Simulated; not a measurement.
A sound run on NaVS₂ (R-3m), no U (DFT, LDA, PAW with the program's default frozen-core files, scalar-relativistic):

```yaml
crystal:
  lattice:
    - [1.7993010104, 1.0388269227, 6.4610546979]
    - [-1.7993010104, 1.0388269227, 6.4610546979]
    - [0.0, -2.0776538454, 6.4610546979]
  atoms:
    - { symbol: Na, position: [0.5, 0.5, 0.5] }
    - { symbol: V, position: [0.0, 0.0, 0.0], spin: 2.0 }
    - { symbol: S, position: [0.26437887, 0.26437887, 0.26437887] }
    - { symbol: S, position: [0.73562113, 0.73562113, 0.73562113] }
magnetization:
  spin_polarized: true
kpoints:
  mp_grid: { grid: [11, 11, 11] }
scf:
  occupations: { method: fermi_dirac, width: 0.03 }
hamiltonian:
  xc: lda
  pseudopotentials: { kind: paw }
output:
  forces: true
  stress: true
  eigenvalues: true
  hubbard: { sites: [{ species: V, l: d }] }
  populations: true
  write_density: true
  write_potential: true
  elf: true
  volumetric_format: npy
```

It converged in 12 iterations. Site moments (μB): Na1 0.00, V2 1.71, S3 -0.03, S4 -0.03. Cell moment 2.00 μB. Pressure -6.28 GPa.

The input is then changed, output keys apart:

```diff
-  mp_grid: { grid: [11, 11, 11] }
+  mp_grid: { grid: [11, 11, 11], shift: [0.5, 0.5, 0.5] }
```

Question: What does the program do with it?

Answer: Self-consistency was reached. Free energy -6070.1630 eV against -6070.1630 eV, cell moment 2.00 μB, pressure -6.28 GPa. The change did no harm here: the energy is that of the sound run to 1 meV per atom.
```
basis.fft_grid_basis auto: the FFT boxes are laid along the combinations [[1, 0, -1], [0, 1, -1], [0, 0, 1]] of the cell's own vectors, 3.599, 3.599 and 6.787 Å long. The dense box has 25×25×48 points. Along the cell's own vectors, as sized, it would have 48×48×48, 3.69 times as many. Of the 12 symmetry operations that the crystal satisfies within crystal.symmetry.tolerance (time reversal apart; o …
Engine: dft
Pseudopotentials: kind: paw
Pseudopotential: Na, paw, valence charge 9, recommended cutoff 420 eV (normal), Na.paw
Pseudopotential: V, paw, valence charge 13, recommended cutoff 420 eV (normal), V.paw
Pseudopotential: S, paw, valence charge 6, recommended cutoff 420 eV (normal), S.paw
Functional definition: SPW92
  exchange = slater_x
  correlation = pw_c
Crystal: 4 atoms, lattice volume = 72.461 Å³
Basis set: ecut = 420 eV, 1407 PW (Γ), FFT grids on a1−a3, a2−a3, a3
Bands: 22, of which v1, the nominal top of the filled ones, is band 17 counted from 1 (16 counted from 0)
Symmetry: 12 space group operations
Space group: R-3m (ITA 166), of the structure as read, at distance tolerance 4.2e-5 Å
Magnetic group: BNS 166.97 (UNI 1327), of the structure as read, at distance tolerance 4.2e-5 Å
k-points: 146 of 1331
Non-local potential: Na, projectors of the file, l = 0: 3, l = 1: 2, l = 2: 1
Non-local potential: V, projectors of the file, l = 0: 3, l = 1: 2, l = 2: 3, l = 3: 1
Non-local potential: S, projectors of the file, l = 0: 2, l = 1: 2, l = 2: 2
PAW form: soft (Blöchl's): semilocal exchange-correlation on the pseudo side does not see the compensation charge
[...]
  atom   4  S     -0.00000000     0.00000000    -0.54964079
  max |Σ_I F_I| component: 1.11e-16 eV/Å
--- Stress (GPa, compression-positive) ---
       -6.748004       0.000000      -0.000000
        0.000000      -6.748004       0.000000
       -0.000000       0.000000      -5.331594
  P = ⅓ Tr σ = -6.2759 GPa (-62.759 kbar)
--- Band table (eV; the first three rows and the last of 292) ---
  k-point 0 ↑: bands = ["-56.9790", "-43.5942", "-31.1662", "-31.1045", "-31.1045", "-16.1162", "-16.0969", "-16.0969", "-6.1968", "-4.8213", "2.0425", "4.1662", "4.1662", "6.1936", "6.7387", "6.7387", "6.9386", "6.9386", "7.3972", "9.8881", "9.8881", "11.0007"]
  k-point 1 ↑: bands = ["-56.9788", "-43.5940", "-31.1656", "-31.1076", "-31.1053", "-16.1152", "-16.1009", "-16.0978", "-6.1126", "-4.8070", "2.1644", "3.9726", "4.1967", "5.9981", "6.2468", "6.3015", "7.1017", "7.3323", "7.5596", "9.5327", "9.8119", "11.3862"]
  k-point 2 ↑: bands = ["-56.9782", "-43.5935", "-31.1643", "-31.1160", "-31.1073", "-16.1127", "-16.1114", "-16.1001", "-5.8798", "-4.7577", "2.4694", "3.5769", "4.2719", "4.8855", "5.8344", "6.2455", "7.0513", "7.6535", "7.7849", "9.0791", "9.6764", "12.1454"]
  k-point 145 ↓: bands = ["-55.1986", "-43.5948", "-29.4686", "-29.3443", "-29.3443", "-16.1185", "-16.0968", "-16.0968", "-5.9979", "-5.0160", "3.1424", "4.6460", "4.6482", "4.6482", "6.6803", "6.6803", "8.4909", "8.4909", "9.0675", "10.7577", "10.7577", "12.5175"]
--- Löwdin populations: 4 sites ---
  site symbol       q [e]    m [muB]
     0     Na      8.3572     0.0089
     1      V     12.2196     2.0878
     2      S      6.6240    -0.0665
     3      S      6.6240    -0.0665
  spilling = 0.005155 (of n_electrons = 34.000000)
```

Cost: of two timed runs behind this (inputs of 4 atoms), the shorter took 19 s of wall time and the longer 22 s, on 2 threads of Arm Neoverse V1. Launch command: `dft run input.yaml --threads 2 --pin off --max-ram 6144MiB --backend cpu --events-out ev --progress --plain --runs-dir out`. The hosts were shared, and the program was a development build.
